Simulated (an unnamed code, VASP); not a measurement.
# Two plane-wave programs on AlP

The input INCAR:

```
  PREC = Accurate
  ENCUT = 520
  EDIFF = 1E-6
  ISMEAR = 0
  SIGMA = 0.1
  LREAL = False
  LASPH = True
  NELM = 100
  ALGO = Normal
  ISIF = 2
  LWAVE = False
  LCHARG = True
  LELF = True
  LVHAR = True
  NBANDS = 16
```

KPOINTS

```
Automatic mesh
0
Gamma
  6 6 4
```

POSCAR

```
AlP
1.0
    3.8634827889      0.0000000000      0.0000000000
   -1.9317413945      3.3458742423      0.0000000000
    0.0000000000      0.0000000000      6.3414431500
Al P
2 2
Direct
    0.3333333300      0.6666666700      0.0000690000
    0.6666666700      0.3333333300      0.5000690000
    0.3333333300      0.6666666700      0.3749310000
    0.6666666700      0.3333333300      0.8749310000
```

Input for the unnamed code:

```yaml
crystal:
  lattice:
    - [3.8634827889, 0.0, 0.0]
    - [-1.9317413945, 3.3458742423, 0.0]
    - [0.0, 0.0, 6.34144315]
  atoms:
    - { symbol: Al, position: [0.33333333, 0.66666667, 6.9e-05] }
    - { symbol: Al, position: [0.66666667, 0.33333333, 0.500069] }
    - { symbol: P, position: [0.33333333, 0.66666667, 0.374931] }
    - { symbol: P, position: [0.66666667, 0.33333333, 0.874931] }
basis:
  ecutwfc: 420
kpoints:
  mp_grid: { grid: [6, 6, 4] }
hamiltonian:
  xc: lda
scf:
  occupations: { method: gaussian, width: 0.1 }
output:
  forces: true
  stress: true
  eigenvalues: true
```

Measurements of this composition are mostly on another form, of space group No. 216.

Alike in both runs: task single point; functional LDA; k mesh 6 × 6 × 4; occupations gaussian, width 0.1 eV; no spin polarisation.

|  | VASP | unnamed code |
| --- | --- | --- |
| version | VASP 6.6.1 | unnamed code |
| potentials or method | VASP PAW LDA potentials, release 64 (Al, P) | scalar-relativistic, plane waves, PAW |
| plane-wave cutoff (eV) | 520 | 420 |
| valence electrons in the cell | 16 | 16 |

|  | VASP | unnamed code | unnamed code less VASP |
| --- | --- | --- | --- |
| gap on the k mesh at the Fermi level (eV) | 1.80 | 1.80 | +0.003 |
| least direct gap on the mesh (eV) | 2.26 | 2.26 | -0.003 |
| pressure (GPa) | -1.8 | -1.8 | -0.04 |

A k mesh can miss the band edges.

Time and hardware:

- unnamed code: 6.4 s of wall time on 1 thread of an AMD EPYC 7571, started by `dft run input.yaml --threads 1 --pin off --max-ram 3072MiB --backend cpu --events-out ev --progress --plain --runs-dir out`.

Each time is that of a single run on a host shared with other jobs, which can slow it. A run may also have computed things that aren't shown. The unnamed code was a development build. These times show the scale of the cost.
